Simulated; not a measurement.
# Calculated with an electronic-structure code: CuAgS, relaxation

Run with:

```bash
dft run input.yaml --threads 1 --pin off --max-ram 2560MiB --backend cpu --events-out ev --progress --plain --runs-dir out
```

The input file (plane waves):

```yaml
crystal:
  lattice:
    - [2.01821391, 3.29010136, 0.0]
    - [2.01821391, -3.29010136, 0.0]
    - [0.0, 0.0, -7.92269535]
  atoms:
    - { symbol: Cu, position: [0.4328, 0.5672, 0.7514] }
    - { symbol: Cu, position: [0.5672, 0.4328, 0.2514] }
    - { symbol: Ag, position: [0.995, 0.005, 0.5] }
    - { symbol: Ag, position: [0.005, 0.995, 0.0] }
    - { symbol: S, position: [0.7859, 0.2141, 0.7516] }
    - { symbol: S, position: [0.2141, 0.7859, 0.2516] }
  symmetry: { tolerance: 0.0003 }
kpoints:
  mp_grid: { grid: [5, 5, 3], shift: [0, 0, 0] }
magnetization:
  spin_polarized: false
scf:
  occupations: { method: fermi_dirac }
hamiltonian:
  pseudopotentials: { kind: paw }
  xc: r2scan
basis:
  ecutwfc: "36.7 Ry"
output:
  forces: true
  stress: true
  eigenvalues: true
  write_density: true
  write_potential: true
  elf: true
  volumetric_format: npy
relax:
  max_steps: 40
  cell: {}
```

Origin of the cell: a database entry, scaled a little.

The smearing width isn't typed, so it takes its default of 0.1 eV.

Output (shortened):

```
Warning: basis.ecutwfc = 499.328938 eV is below the records' recommended 500 eV, and the density's cutoff is lower with it unless basis.ecutrho_ratio is high enough to keep the records' densi […]
Pseudopotentials: kind: paw
Pseudopotential: Cu, paw, valence charge 19, recommended cutoff 500 eV (meta_gga), Cu.paw
Pseudopotential: Ag, paw, valence charge 19, recommended cutoff 500 eV (meta_gga), Ag.paw
Pseudopotential: S, paw, valence charge 6, recommended cutoff 500 eV (meta_gga), S.paw
Functional definition: r2SCAN
  exchange = r2scan_x(k0 = k0, k1 = k1, a1 = a1)
  correlation = r2scan_c
Crystal: 6 atoms, lattice volume = 105.215 Å³
Basis set: ecut = 499.328938 eV, 2641 PW (Γ), exchange–correlation on 120×120×240 points (64 copies of the dense FFT grid, shifted against one another)
Bands: 53, of which v1, the nominal top of the filled ones, is band 44 counted from 1 (43 counted from 0)
[… 12 lines left out …]
Initial density: superposition of atomic densities (neutral atoms: chi_scale 0, normalization atom), corrected by the library's trained network
Functional: x = r2scan, c = r2scan; τ floored in thin density (d = 2e-4 eV/Å³)
SCF iter   1: F=—  HF=-30283.064467 eV  Δρ=2.80e-2  dr2=5.35e-1  dr2_τ=2.20e-2  defer=6
SCF iter   2: F=—  HF=-30283.057253 eV  Δρ=1.74e-2  dr2=1.67e-1  dr2_τ=4.90e-3  defer=37
SCF iter   3: F=—  HF=-30282.998809 eV  Δρ=6.87e-3  dr2=3.74e-2  dr2_τ=7.30e-4  defer=37
SCF iter   4: F=—  HF=-30282.992450 eV  Δρ=1.31e-3  dr2=1.95e-3  dr2_τ=5.99e-5  defer=37
SCF iter   5: F=—  HF=-30282.992641 eV  Δρ=9.30e-4  dr2=5.82e-4  dr2_τ=1.47e-5  defer=37
SCF iter   6: F=—  HF=-30282.992829 eV  Δρ=2.09e-4  dr2=7.30e-5  dr2_τ=1.43e-6  defer=37
SCF iter   7: F=—  HF=-30282.992836 eV  Δρ=1.11e-4  dr2=1.46e-5  dr2_τ=1.27e-7  defer=37
SCF iter   8: F=—  HF=-30282.992834 eV  Δρ=1.36e-5  dr2=4.18e-7  dr2_τ=1.51e-8  defer=37
SCF iter   9: F=-30282.992834 eV  HF=-30282.992834 eV  Δρ=4.48e-6  dr2=2.69e-8  dr2_τ=6.86e-10
relax step   1: F+E_penalty+E_count = -30282.992834 eV  Δ(F+E_penalty+E_count) = +0.000e0 eV  max|allowed force component| = 1.925e-1 eV/Å  Δτ_max = 0.0000 Å  P = +1.832 GPa  Ω = 105.215 Å³ […]
relax step   2: F+E_penalty+E_count = -30283.026351 eV  Δ(F+E_penalty+E_count) = -3.352e-2 eV  max|allowed force component| = 1.132e-1 eV/Å  Δτ_max = 0.0705 Å  P = +0.029 GPa  Ω = 108.402 Å³ […]
relax step   3: F+E_penalty+E_count = -30283.037484 eV  Δ(F+E_penalty+E_count) = -1.113e-2 eV  max|allowed force component| = 1.150e-1 eV/Å  Δτ_max = 0.0807 Å  P = -0.422 GPa  Ω = 109.947 Å³ […]
relax step   4: F+E_penalty+E_count = -30283.043506 eV  Δ(F+E_penalty+E_count) = -6.022e-3 eV  max|allowed force component| = 1.058e-1 eV/Å  Δτ_max = 0.0953 Å  P = -0.062 GPa  Ω = 109.816 Å³ […]
relax step   5: F+E_penalty+E_count = -30283.045842 eV  Δ(F+E_penalty+E_count) = -2.336e-3 eV  max|allowed force component| = 4.755e-3 eV/Å  Δτ_max = 0.0173 Å  P = -0.022 GPa  Ω = 110.087 Å³ […]
relax step   6: F+E_penalty+E_count = -30283.045890 eV  Δ(F+E_penalty+E_count) = -4.742e-5 eV  max|allowed force component| = 1.296e-3 eV/Å  Δτ_max = 0.0009 Å  P = -0.012 GPa  Ω = 110.059 Å³ […]
relax step   7: F+E_penalty+E_count = -30283.048670 eV  Δ(F+E_penalty+E_count) = -2.780e-3 eV  max|allowed force component| = 9.991e-4 eV/Å  Δτ_max = 0.0000 Å  P = +0.008 GPa  Ω = 110.059 Å³  stress off target by 2.36e-2 GPa […]
SCF 7 converged in 7 iterations: F = -30283.048670 eV  dr2 = 5.02e-11
basis re-selected at this cell: Δ(F+E_penalty+E_count) = -2.780e-3 eV, ΔP = +0.019 GPa vs the last step (what re-selecting the basis moved, of the pressure what is left beyond the Pulay corre […]
SCF converged after 7 iterations
Free energy (F): -30283.048670 eV
Harris-Foulkes:  -30283.048670 eV  (|F-HF|=5.46e-11)
Internal energy: -30283.043263 eV  (E = F + TS)
E sigma→0 (E₀):  -30283.045966 eV
Entropy (-TS):   -0.005406 eV (-0.901 meV/atom)
Fermi energy:    11.423931 eV
--- Per-component energies (eV) ---
  E_band       = -1685.130413
  E_kinetic    = 1870.945072
  E_local      = -16532.150794  (includes V_loc(G=0)·N_el)
  E_nonlocal   = 1027.127932
  E_hartree    = 7358.753849
  E_xc         = -704.398151
  E_vxc        = -958.849614  (∫ρ·V_xc dr)
  E_paw        = -12435.001924  (= ΣΔE_a)
  E_vpaw       = -1873.911440  (= ΣTr[D̂ρ^β])
  E_aug_tail   = 0.000415  (compensation charges beyond the density's cutoff)
  E_vtau       = 64.200182  (kinetic-family band-sum trace: ∫τ·v_τ [+ j·A + Jᵃ·Aᵃ] dr)
  E_ewald      = -10866.479291
  E_core_change = -1.840371  (= ΣΔE_core)
  E_smearing   = -0.005406  (= −TS)
  Σ components = -30283.048670   (vs F -30283.048670, Δ=0.00e0)
--- Forces (eV/Å), atoms counted from 1 ---
  atom   1  Cu     0.000000     0.000607    -0.000221
  atom   2  Cu     0.000000    -0.000607    -0.000221
  atom   3  Ag     0.000000     0.000178    -0.000065
  atom   4  Ag     0.000000    -0.000178    -0.000065
  atom   5  S      0.000000     0.000999     0.000284
  atom   6  S      0.000000    -0.000999     0.000284
  max |Σ_I F_I| component: 4.35e-6 eV/Å
--- Stress (GPa, compression-positive) ---
       -0.015510       0.000000       0.000000
        0.000000       0.014949       0.000000
        0.000000       0.000000       0.023632
  P = ⅓ Tr σ = 0.0077 GPa (0.077 kbar)
--- Relaxed structure (6 steps of the walk, 6 accepted, 1 SCFs on fresh bases) ---
  F+E_penalty+E_count = -30283.048670 eV   max|allowed force component| = 9.991e-4 eV/Å   (the final SCF, on the basis selected at the relaxed cell)
  cell:  # Å, volume = 110.0594 Å³
    - [1.965328, 3.384527, 0.0]
    - [1.965328, -3.384527, 0.0]
    - [0.0, 0.0, -8.273020]
  atoms:
    - { symbol: Cu, position: [0.471080, 0.528920, 0.750995] }
    - { symbol: Cu, position: [0.528920, 0.471080, 0.250995] }
    - { symbol: Ag, position: [0.999935, 6.493e-5, 0.500988] }
    - { symbol: Ag, position: [6.493e-5, 0.999935, 0.000988] }
    - { symbol: S, position: [0.807430, 0.192570, 0.751017] }
    - { symbol: S, position: [0.192570, 0.807430, 0.251017] }
```

Caveats: the cutoff lies below the datasets' advice; the relaxation held the start's symmetry, so the end may be a saddle point.

It ran for 90 s on 1 thread of Intel(R) Xeon(R) 6975P-C (Granite Rapids), with other jobs on the host, peak memory 0.69 GiB, from the program's own first density.
